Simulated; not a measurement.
Which way does CsBr + LiCl ⇌ CsCl + LiBr run?

Plane-wave DFT with scalar-relativistic PAW potentials, cutoff 420 eV, Γ-centred meshes chosen by cell and gap, Gaussian smearing with energies taken to zero width. Every cell was relaxed (cell and atoms) in a run of its own, within the symmetry of its start. Functional: PBE.

Total energies hold large constants for each element; a whole number of eV per atom of each element is taken off below, which cancels in a balanced reaction.

```tsv
compound	lowest structure computed	structures tried	V (Å³/atom)	gap on mesh (eV)	E (eV per formula unit, common shift removed)
CsBr	Fm-3m	4	50.01	4.29	-3.5624
LiCl	P6_3mc	6	20.98	5.94	-3.8856
CsCl	Fm-3m	3	44.27	4.84	-4.2292
LiBr	P6_3mc	6	25.65	4.92	-3.0174
```

Problem. Work out the reaction energy at 0 K.

Solution. ΔE = E(CsCl) + E(LiBr) − E(CsBr) − E(LiCl) = 0.201 eV, or 19 kJ per mole of reaction (50 meV/atom). The left side is lower: Cs takes Br and Li takes Cl. Pauling's electronegativities (Cs 0.79, Li 0.98; Br 2.96, Cl 3.16) would pair Cs with Cl, the most ionic bond; the result goes the other way, so matching of sizes, lattice energies or covalent bonding outweigh it. The smaller cation ends with the smaller anion, the pairing that gives the greater sum of ionic lattice energies, which go as 1/(r₊ + r₋). All four are computed as solids; where they are solids at ordinary conditions entropy changes little. A lower structure that wasn't tried would shift the value, and mixed crystals may lie lower than either side. This functional puts CsBr lowest in Fm-3m, which isn't its usual phase at room temperature. This functional puts LiCl lowest in P6_3mc, which isn't its usual phase at room temperature. This functional puts CsCl lowest in Fm-3m, which isn't its usual phase at room temperature. This functional puts LiBr lowest in P6_3mc, which isn't its usual phase at room temperature.

Spin-orbit coupling is left out, which matters for the bands of heavy elements.

Timing: 4 timed runs behind this (PBE cell relaxation; inputs of 2 to 4 atoms) needed 2.2 to 7.7 s of wall time each, on 1 to 4 threads of Arm Neoverse V2 or Intel Xeon Platinum 8559C (Emerald Rapids), where recorded. Some hosts were shared with other jobs. The program was a development build.
